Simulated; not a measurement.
## Run record: NiCl₂

System: NiCl₂, the coordinates of a database entry, unrelaxed (space group C2/m); the cell holds 3 atoms. Forces or pressure are large there, so the entry is far from the computed equilibrium and may be faulty or of a sample under other conditions, or the chosen U doesn't suit it. Source: COD entry 5910127; it may be a high-temperature, high-pressure or metastable form.

These are results of DFT, r2SCAN+U, PAW, plane waves, scalar-relativistic, not measurements.

Input file:

```yaml
crystal:
  lattice:
    - [3.04036178, -1.77176442, 0.0]
    - [3.04036178, 1.77176442, 0.0]
    - [-2.03642156, 0.0, 5.78185684]
  atoms:
    - { symbol: Ni, position: [0.0, 0.0, 0.0], spin: 2.0 }
    - { symbol: Cl, position: [0.25, 0.25, 0.75] }
    - { symbol: Cl, position: [0.75, 0.75, 0.25] }
magnetization:
  spin_polarized: true
hamiltonian:
  xc: r2scan
  pseudopotentials: { kind: paw }
  hubbard: { sites: [{ species: Ni, l: d, u_eff: 1.0 }] }
basis:
  ecutwfc: 500
kpoints:
  mp_grid: { grid: [8, 8, 4] }
scf:
  occupations: { method: fermi_dirac, width: 0.03 }
  lower_state_search: "off"
  algorithm: density_mixing
  max_iter: 50
  mixing: { algorithm: msr1, preconditioner: ldos }
output:
  forces: true
  stress: true
```

Launched as:
```sh
dft run input.yaml --threads 2 --pin off --max-ram 5120MiB --backend cpu --events-out ev --progress --plain --runs-dir out
```

Program output, abridged:

```
Ni: projections on atomic orbitals take those of the free atom [Ne] 3s2 3p6 3d8 4s2, of charge +0.00 (hamiltonian.pseudopotentials.projection_atoms); the dataset's partial waves leave at most 1.6e-6 of an orbital's norm unspanned inside its sphere
Cl: projections on atomic orbitals take those of the free atom [Ne] 3s2 3p5, of charge +0.00 (hamiltonian.pseudopotentials.projection_atoms); the dataset's partial waves leave at most 2.1e-7 of an orbital's norm unspanned inside its sphere
Pseudopotentials: kind: paw
Pseudopotential: Ni, paw, valence charge 18, recommended cutoff 500 eV (meta_gga), Ni.paw
Pseudopotential: Cl, paw, valence charge 7, recommended cutoff 500 eV (meta_gga), Cl.paw
Functional definition: r2SCAN
Crystal: 3 atoms, lattice volume = 62.291 Å³
Basis set: ecut = 500 eV, 1581 PW (Γ), exchange–correlation on 108×108×180 points (64 copies of the dense FFT grid, shifted against one another)
Bands: 21, of which v1, the nominal top of the filled ones, is band 16 counted from 1 (15 counted from 0)
Symmetry: 4 space group operations
Space group: C2/m (ITA 12), of the structure as read, at distance tolerance 4.0e-5 Å
Magnetic group: BNS 12.58 (UNI 65), of the structure as read, at distance tolerance 4.0e-5 Å
k-points: 78 of 256
Non-local potential: Ni, projectors of the file, l = 0: 3, l = 1: 2, l = 2: 3, l = 3: 1
Non-local potential: Cl, projectors of the file, l = 0: 2, l = 1: 2, l = 2: 2
PAW frozen core: Ni, regenerated for the run's functional (the file was generated under x = pbe(κ = 0.804, μ = 0.2195149727645171), c = pbe(β = 0.06672455060314922))
PAW frozen core: Cl, regenerated for the run's functional (the file was generated under x = pbe(κ = 0.804, μ = 0.2195149727645171), c = pbe(β = 0.06672455060314922))
Initial density: superposition of atomic densities (chi_scale 0.1, normalization cell, long waves kept (reshape's long-wave potential 0.27 eV rms))
Starting moments: Σ|m| = 2 μB on 1 of 3 sites
Initial wavefunctions: pseudopotential atomic-orbital guess
Functional: x = r2scan, c = r2scan; τ floored in thin density (d = 2e-4 eV/Å³)
spin=Collinear: LDOS preconditioning applied to the charge; magnetization (m = ρ↑ − ρ↓) channel mixes plain (no charge-response kernel on spin).
SCF iter   1: F=-7959.511653 eV  HF=-8025.224627 eV  |F-HF|=6.57e1  |Δ(HF+E_count)|=         —  Δρ=2.79e-1 (↑6.49e-2 ↓2.79e-1)  dr2=7.07e1  dr2_τ=1.56e-1  dr2_m=7.10e0  M=0.373 μB ∫|m|=0.389 μB  β_m=0.30  ethr=3.10e-3  ⟨swp⟩=6.0  Hψ=16196  notcnv=0
SCF iter   2: F=-8006.776041 eV  HF=-8016.189211 eV  |F-HF|=9.41e0  |Δ(HF+E_count)|=    9.04e0  Δρ=9.18e-2 (↑8.76e-2 ↓9.18e-2)  dr2=8.99e0  dr2_τ=1.48e-1  dr2_m=3.79e-1  M=2.000 μB ∫|m|=2.056 μB  β_m=0.30  ethr=3.10e-3  ⟨swp⟩=4.0  Hψ=10628  notcnv=0
SCF iter   3: F=-8014.580630 eV  HF=-8014.421349 eV  |F-HF|=1.59e-1  |Δ(HF+E_count)|=    1.77e0  Δρ=3.76e-2 (↑2.64e-2 ↓3.76e-2)  dr2=7.01e-1  dr2_τ=3.55e-2  dr2_m=3.15e-1  M=2.000 μB ∫|m|=2.038 μB  β_m=0.30  ethr=3.10e-3  ⟨swp⟩=3.4  Hψ=9251  notcnv=0
Mixer restart at iter 3: flushing history
spin-set hold released at iteration 3 (the charge has settled, or the pull on large starting moments outlasts its swing): the magnetisation degrees of freedom join the quasi-Newton model from the next iteration; the mixer history was flushed
SCF iter   4: F=-8015.021736 eV  HF=-8014.651072 eV  |F-HF|=3.71e-1  |Δ(HF+E_count)|=   2.30e-1  Δρ=2.68e-2 (↑1.55e-2 ↓2.68e-2)  dr2=1.27e-1  dr2_τ=5.40e-3  dr2_m=1.34e-1  M=2.000 μB ∫|m|=2.044 μB  β_m=0.49  ethr=2.19e-3  ⟨swp⟩=2.6  Hψ=6890  notcnv=0  defer=107
SCF iter   5: F=-8015.084351 eV  HF=-8015.096948 eV  |F-HF|=1.26e-2  |Δ(HF+E_count)|=   4.46e-1  Δρ=1.05e-2 (↑3.27e-3 ↓1.05e-2)  dr2=6.90e-2  dr2_τ=1.71e-3  dr2_m=1.28e-2  M=2.000 μB ∫|m|=2.060 μB  β_m=0.51  ethr=3.96e-4  ⟨swp⟩=2.7  Hψ=7733  notcnv=0  defer=133
SCF iter   6: F=-8015.037368 eV  HF=-8015.188021 eV  |F-HF|=1.51e-1  |Δ(HF+E_count)|=   9.11e-2  Δρ=1.53e-2 (↑4.53e-3 ↓1.53e-2)  dr2=1.96e-1  dr2_τ=6.32e-4  dr2_m=1.84e-2  M=2.000 μB ∫|m|=2.071 μB  β_m=0.42  ethr=2.16e-4  ⟨swp⟩=3.1  Hψ=8267  notcnv=0  defer=136
SCF iter   7: F=-8015.145504 eV  HF=-8015.171927 eV  |F-HF|=2.64e-2  |Δ(HF+E_count)|=   1.61e-2  Δρ=7.27e-3 (↑7.26e-4 ↓7.27e-3)  dr2=3.86e-2  dr2_τ=1.12e-4  dr2_m=6.60e-3  M=2.000 μB ∫|m|=2.073 μB  β_m=0.65  ethr=2.16e-4  ⟨swp⟩=2.2  Hψ=5958  notcnv=0  defer=138
SCF iter   8: F=-8015.168454 eV  HF=-8015.169523 eV  |F-HF|=1.07e-3  |Δ(HF+E_count)|=   2.40e-3  Δρ=1.72e-3 (↑1.22e-4 ↓1.72e-3)  dr2=1.71e-3  dr2_τ=9.58e-6  dr2_m=3.97e-4  M=2.000 μB ∫|m|=2.073 μB  β_m=0.69  ethr=1.21e-4  ⟨swp⟩=2.4  Hψ=5711  notcnv=0  defer=138
SCF iter   9: F=-8015.169528 eV  HF=-8015.169524 eV  |F-HF|=3.56e-6  |Δ(HF+E_count)|=   5.96e-7  Δρ=1.70e-4 (↑7.26e-5 ↓1.70e-4)  dr2=6.14e-6  dr2_τ=4.75e-7  dr2_m=6.01e-6  M=2.000 μB ∫|m|=2.072 μB  β_m=0.74  ethr=5.34e-6  ⟨swp⟩=2.1  Hψ=5543  notcnv=0  defer=138
SCF iter  10: F=-8015.169529 eV  HF=-8015.169529 eV  |F-HF|=1.42e-7  |Δ(HF+E_count)|=   4.56e-6  Δρ=5.80e-5 (↑1.78e-5 ↓5.80e-5)  dr2=8.14e-7  dr2_τ=2.96e-8  dr2_m=6.26e-7  M=2.000 μB ∫|m|=2.072 μB  β_m=0.87  ethr=1.92e-8  ⟨swp⟩=2.0  Hψ=5571  notcnv=0  defer=138
iter 11 did not close the SCF: its close was put off for a magnetic moment that had not settled (scf_convergence_deferred on its scf_iter line)
SCF iter  11: F=-8015.169529 eV  HF=-8015.169529 eV  |F-HF|=1.55e-8  |Δ(HF+E_count)|=   7.05e-7  Δρ=1.48e-5 (↑8.70e-6 ↓1.48e-5)  dr2=8.45e-8  dr2_τ=9.74e-10  dr2_m=5.04e-8  M=2.000 μB ∫|m|=2.072 μB  β_m=0.89  ethr=3.13e-10  ⟨swp⟩=3.1  Hψ=13976  notcnv=0
SCF iter  12: F=-8015.169529 eV  HF=-8015.169529 eV  |F-HF|=2.17e-9  |Δ(HF+E_count)|=   4.19e-8  Δρ=3.13e-6 (↑1.82e-6 ↓3.13e-6)  dr2=4.45e-9  dr2_τ=8.11e-11  dr2_m=2.11e-9  M=2.000 μB ∫|m|=2.072 μB  ethr=2.64e-10  ⟨swp⟩=2.6  Hψ=12307  notcnv=0
SCF 1 converged in 12 iterations: F = -8015.169529 eV  dr2 = 4.45e-9
  greatest PAW one-centre occupation: 1.003 electrons in one spin orbital (limit 2), on the Ni atom at site 0 (counted from 0), in its partial waves of l = 1
SCF converged after 12 iterations
Magnetization: 2.0000 μB (17.0000 up, 15.0000 down)
Absolute magnetization: 2.0701 μB (∫|ρ↑−ρ↓|, with the PAW one-centre terms)
Spin contamination: 0.0033 ħ² per cell (⟨S²⟩ above its minimum at these occupations)
Per-site moments (μB) at R_I (Å): [(1.6611, 1.0277), (0.1479, 1.0277), (0.1479, 1.0277)]
Free energy (F): -8015.169529 eV
Harris-Foulkes:  -8015.169529 eV  (|F-HF|=2.17e-9)
Internal energy: -8015.169529 eV  (E = F + TS)
E sigma→0 (E₀):  -8015.169529 eV
Fermi energy:    5.238118 eV
--- Per-component energies (eV) ---
  E_band       = -580.183478
  E_kinetic    = 592.632062
  E_local      = -6097.265946  (includes V_loc(G=0)·N_el)
  E_nonlocal   = 704.312282
  E_hartree    = 2568.551047
  E_xc         = -282.557815
  E_vxc        = -378.566430  (∫ρ·V_xc dr)
  E_hubbard    = 0.157447  (on-site DFT+U / exact-exchange correction)
  E_vhub       = -3.857364  (the Hubbard potential's part of the band-sum identity)
  E_paw        = -2981.127076  (= ΣΔE_a)
  E_vpaw       = -556.074945  (= ΣTr[D̂ρ^β])
  E_aug_tail   = 0.000289  (compensation charges beyond the density's cutoff)
  E_vtau       = 21.535528  (kinetic-family band-sum trace: ∫τ·v_τ [+ j·A + Jᵃ·Aᵃ] dr)
  E_ewald      = -2519.298938
  E_core_change = -0.572882  (= ΣΔE_core)
  E_smearing   = -0.000000  (= −TS)
  E_closure    = -0.000000  (closes the sum)
  Σ components = -8015.169529   (vs F -8015.169529, Δ=0.00e0)
--- Forces (eV/Å), atoms counted from 1 ---
  atom   1  Ni     0.00000000     0.00000000     0.00000000
  atom   2  Cl    -0.00585070     0.00000000     1.19107875
  atom   3  Cl     0.00585070     0.00000000    -1.19107875
  max |Σ_I F_I| component: 0.00e0 eV/Å
--- Stress (GPa, compression-positive) ---
       -4.251476       0.000000       0.087892
        0.000000      -4.835741       0.000000
        0.088741       0.000000      -6.575643
  P = ⅓ Tr σ = -5.2210 GPa (-52.210 kbar)
```

A static U favours moments and orbital order; the result depends on U and need not be the measured state. With one magnetic atom in the cell its copies can only be parallel; orders in a larger cell may lie lower. Only one magnetic start was run, with no search, so the state need not be the lowest.

The run took 27 s on 2 threads of Arm Neoverse V1, on a shared host, peak memory 0.68 GiB.
